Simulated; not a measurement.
Crystal: MgTe.

```
Te Mg
1.0
     0.00000    2.97240    2.97240
     2.97240    0.00000    2.97240
     2.97240    2.97240    0.00000
Te Mg
1 1
Direct
  0.50000 0.50000 0.50000
  0.00000 0.00000 0.00000
```

The cell comes from a database or a generator and needn't be the stable form of this composition.

- Program: an electronic-structure code
- Task: relaxation of cell and atoms
- Functional: B3LYP
- Potentials or basis: built-in PAW
- Cutoff: 420 eV (not typed: the program's choice for these potentials)
- k mesh: 4 × 4 × 4
- Occupations: fermi-dirac, width 0.05 eV
- Spin: no spin polarisation

At the start: volume 26.26 Å³/atom.

Where does the relaxation end?

It ends after 4 steps and the volume is 27.39 Å³/atom (+4.3 %); space group Fm-3m (No. 225, to 0.05 Å).

The path:
| step | energy change (eV) | largest force (eV/Å) | volume (Å³) |
| --- | --- | --- | --- |
| 1 | 0.0000 | 0.0000 | 52.52 |
| 2 | -0.0115 | 0.0000 | 55.50 |
| 3 | -0.0131 | 0.0000 | 54.78 |
| 4 | -0.0135 | 0.0000 | 54.78 |

Final structure:
```
Te Mg
1.0
     0.00000    3.01434    3.01434
     3.01434    0.00000    3.01434
     3.01434    3.01434    0.00000
Te Mg
1 1
Cartesian
  3.0143 3.0143 3.0143
  0.0000 0.0000 0.0000
```

Caveat: the k mesh is coarse (spacing up to 0.46 Å⁻¹), so the values aren't converged, least of all with exact exchange; the plane-wave basis is chosen anew once the cell has moved, so the energies of steps on either side of that aren't comparable; the PAW data sets come from PBE, with cores solved anew for the run's functional, which leaves a small shift of forces and pressure.

Cost: the B3LYP cell relaxation behind this (2 atoms in its input) took 27 s of wall time on 2 threads of Arm Neoverse V1, with a peak memory of 0.7 GiB. Launch command: `dft run input.yaml --threads 2 --pin off --max-ram 5632MiB --backend cpu --events-out ev --progress --plain --runs-dir out`. The host was shared, and the program was a development build.
